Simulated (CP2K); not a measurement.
MnO2:

```
Mn O
1.0
     2.85658    0.00000    0.00000
    -1.42829    2.47387    0.00000
     0.00000    0.00000    4.60137
Mn O
1 2
Cartesian
  0.0000 0.0000 2.3007
  0.0000 1.6492 3.2499
  1.4283 0.8246 1.3515
```

Measurements of this composition are mostly on another form, of space group No. 136.

Base run:

- Program: CP2K 2026.2
- Functional: PBE
- Potentials or basis: GTH_POTENTIALS Mn GTH-PBE-q15, O GTH-PBE-q6; DZVP-MOLOPT-SR-GTH basis
- Density cutoff: 8163 eV
- k mesh: 11 × 11 × 6
- Occupations: fermi-dirac, width 0.05 eV
- Spin: collinear spin, ferromagnetic start
- Starting moments: [4.0, 0.0, 0.0] μB

Its results: pressure 5.5 GPa; site moments Mn +3.00; O +0.00 μB; largest force 0.330 eV/Å.

**Question.** After a change of settings the same cell gave: pressure 3.6 GPa; site moments Mn +3.01; O -0.01 μB; largest force 0.151 eV/Å. Which change was it?
A. potentials or basis from GTH_POTENTIALS Mn GTH-PBE-q15, O GTH-PBE-q6; DZVP-MOLOPT-SR-GTH basis to GTH_POTENTIALS Mn GTH-BLYP-q15, O GTH-BLYP-q6; DZVP-MOLOPT-SR-GTH basis; potentials from Mn GTH-PBE-q15 of GTH_POTENTIALS, O GTH-PBE-q6 of GTH_POTENTIALS to Mn GTH-BLYP-q15 of GTH_POTENTIALS, O GTH-BLYP-q6 of GTH_POTENTIALS
B. potentials or basis from GTH_POTENTIALS Mn GTH-PBE-q15, O GTH-PBE-q6; DZVP-MOLOPT-SR-GTH basis to POTENTIAL_UZH Mn GTH-PBE0-q15, O GTH-PBE0-q6; DZVP-MOLOPT-SR-GTH basis; potentials from Mn GTH-PBE-q15 of GTH_POTENTIALS, O GTH-PBE-q6 of GTH_POTENTIALS to Mn GTH-PBE0-q15 of POTENTIAL_UZH, O GTH-PBE0-q6 of POTENTIAL_UZH
C. potentials or basis from GTH_POTENTIALS Mn GTH-PBE-q15, O GTH-PBE-q6; DZVP-MOLOPT-SR-GTH basis to GTH_POTENTIALS Mn GTH-PADE-q15, O GTH-PADE-q6; DZVP-MOLOPT-SR-GTH basis; potentials from Mn GTH-PBE-q15 of GTH_POTENTIALS, O GTH-PBE-q6 of GTH_POTENTIALS to Mn GTH-PADE-q15 of GTH_POTENTIALS, O GTH-PADE-q6 of GTH_POTENTIALS
D. potentials or basis from GTH_POTENTIALS Mn GTH-PBE-q15, O GTH-PBE-q6; DZVP-MOLOPT-SR-GTH basis to POTENTIAL_UZH Mn GTH-SCAN-q15, O GTH-SCAN-q6; DZVP-MOLOPT-SR-GTH basis; potentials from Mn GTH-PBE-q15 of GTH_POTENTIALS, O GTH-PBE-q6 of GTH_POTENTIALS to Mn GTH-SCAN-q15 of POTENTIAL_UZH, O GTH-SCAN-q6 of POTENTIAL_UZH

**Answer.** C.

Caveats: the basis of atomic orbitals isn't converged, which shifts pressures, moduli and gaps; a cell with one magnetic atom can't hold antiferromagnetic order, which such compounds often take; the potentials were made for another functional, which shifts forces and pressure (some runs).

Run times: 5 timed runs behind this (PBE single point; inputs of 3 atoms) needed 2.4 to 3.5 min of wall time each (median 2.9 min), on one thread of Arm Neoverse V2. Launch command: `OMP_NUM_THREADS=1 cp2k.psmp -i mno2_scf.inp -o mno2_scf.out`. The hosts were shared with other jobs, which can slow a run.
